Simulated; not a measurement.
Set up this calculation, as the native input.

```
Task                : relaxation of cell and atoms
Functional          : PBE
Potentials or basis : built-in PAW
Cutoff              : 420 eV (not typed: the program's choice for these potentials)
k mesh              : 8 × 8 × 8
Occupations         : fermi-dirac, width 0.05 eV
Spin                : no spin polarisation
Hubbard terms       : Th f U = 6 eV
Hubbard projectors  : ortho-atomic (the default)
Double counting     : fll (the default)
```

ThP:

```
Th P
1.0
     0.00000    2.91200    2.91200
     2.91200    0.00000    2.91200
     2.91200    2.91200    0.00000
Th P
1 1
Direct
  0.50000 0.50000 0.50000
  0.00000 0.00000 0.00000
```

These files were run (other wordings do the same):

input.yaml

```yaml
crystal:
  lattice:
    - [0.0, 2.912, 2.912]
    - [2.912, 0.0, 2.912]
    - [2.912, 2.912, 0.0]
  atoms:
    - { symbol: Th, position: [0.5, 0.5, 0.5] }
    - { symbol: P, position: [0.0, 0.0, 0.0] }
hamiltonian:
  xc: pbe
  pseudopotentials: { kind: paw }
  hubbard: { sites: [{ species: Th, l: f, u_eff: 6.0 }] }
kpoints:
  mp_grid: { grid: [8, 8, 8] }
scf:
  occupations: { method: fermi_dirac, width: 0.05 }
output:
  forces: true
  stress: true
  eigenvalues: true
relax:
  f_tol: 0.01
  max_steps: 40
  cell: { stress_tol: 0.05 }
```

Potentials or basis: built-in PAW.

Command:

```bash
$ dft run input.yaml --threads 2 --pin off --max-ram 5632MiB --backend cpu --events-out ev --progress --plain --runs-dir out
```

It gave:

```json
{
  "Relaxed volume": "25.89 Å³/atom",
  "Relaxed cell": "a = 4.183 Å, b = 4.183 Å, c = 4.183 Å, α = 60.00°, β = 60.00°, γ = 60.00°",
  "Space group after relaxing (to 0.05 Å)": "Fm-3m (No. 225)",
  "Energy gained by relaxing": "20.0 meV/atom",
  "Ionic steps": "5",
  "Pressure after relaxing": "0.0 GPa",
  "Band gap on the k mesh": "none (metal or under the smearing width)"
}
```

Caveat: the magnetic or orbital state may not be the lowest; the plane-wave basis is chosen anew once the cell has moved, so the energies of steps on either side of that aren't comparable; spin-orbit coupling is left out, which moves the levels of the heavy elements; U without spin polarisation on a metal has little footing; the U is typed as a test and isn't derived for this compound.

Run time: 7.8 s on 2 threads of Arm Neoverse V1 (shared host), peak memory 0.36 GiB.
